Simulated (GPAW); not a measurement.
Runs of GPAW 26.7.0 on VClO. Symmetry: Pmmn, No. 59, orthorhombic system. Conventional cell: a = 3.300 Å, b = 3.780 Å, c = 7.910 Å, α = 90.00°, β = 90.00°, γ = 90.00°. V (site symmetry mm2) is surrounded by 4 O at 1.97 to 2.08 Å. Cl (site symmetry mm2) has 2 V at 2.36 Å as nearest neighbours. Around O (site symmetry mm2) lie 4 V at 1.97 to 2.08 Å. 

```csv
task,level,potentials or basis,k mesh,cutoff (eV),maxiter,band path,band points,convergence,ranks,mesh quality,gap on the mesh (eV),pressure (GPa),moment (μB),V0 of scaled cells (Å³/atom),B0 (GPa),largest force (eV/Å)
band structure,LDA,"the program's PAW data sets (release 1.2.1) made for this functional, pw",5 × 5 × 3,800,150,"GXSYGZURTZ,YT,UX,SR",100,-,-,coarse,-,(a),4.00,-,-,(c)
single point,LDA,"the program's PAW data sets (release 1.2.1) made for this functional, pw",5 × 4 × 2,600,120,-,-,default,-,coarse,none,(d),4.00,-,-,0.54
equation of state,LDA,"the program's PAW data sets (release 1.2.1) made for this functional, pw",5 × 5 × 3,800,150,-,-,-,4,coarse,-,-,-,(b),129,-
equation of state,PBEsol,"PAW data sets generated in the run's folder for this functional, pw",8 × 7 × 4,800,150,-,-,-,4,not flagged,-,-,-,16.22,117,-
band structure,PBEsol,"PAW data sets generated in the run's folder for this functional, pw",5 × 5 × 3,800,150,"GXSYGZURTZ,YT,UX,SR",100,-,-,coarse,-,-1.6,4.00,-,-,0.23
single point,PBEsol,"PAW data sets generated in the run's folder for this functional, pw",8 × 7 × 4,800,150,-,-,-,4,not flagged,none,-1.7,4.00,-,-,0.21
```

Alike in all rows: spin collinear, ferromagnetic start; cell as given; smearing fermi-dirac 0.05 eV.

**Question.** Fill in the values left out.

**Answer.** (a) -6.4; (b) 15.57; (c) 0.51; (d) -8.4.

Caveats: some runs use coarse meshes; semilocal functionals often make such compounds metallic where correlation or magnetic order opens a gap, which also shifts bond lengths (some runs); the cell was scaled at fixed shape and fractional positions, which overstates the stiffness of a crystal with free parameters, most of all of layers and chains (some runs); the cutoff is short for stress and forces, so pressures can be off by a GPa or more (some runs).

A k mesh can miss the band edges.

A gap of «none» marks a metal or a gap under the smearing width.

Not every run made on this cell is shown here.

Wall times with 6 atoms in the input: PBEsol single point, 1.7 min on 4 MPI ranks; LDA single point, 2.1 min on one thread; LDA equation of state, 7.8 min on 4 MPI ranks; PBEsol equation of state, 12 min on 4 MPI ranks; LDA band structure, 13 min on one thread; PBEsol band structure, 14 min on one thread. They ran on various Arm Neoverse and Intel Xeon processors. Each time covers all that its run computed. The hosts were shared with other jobs.
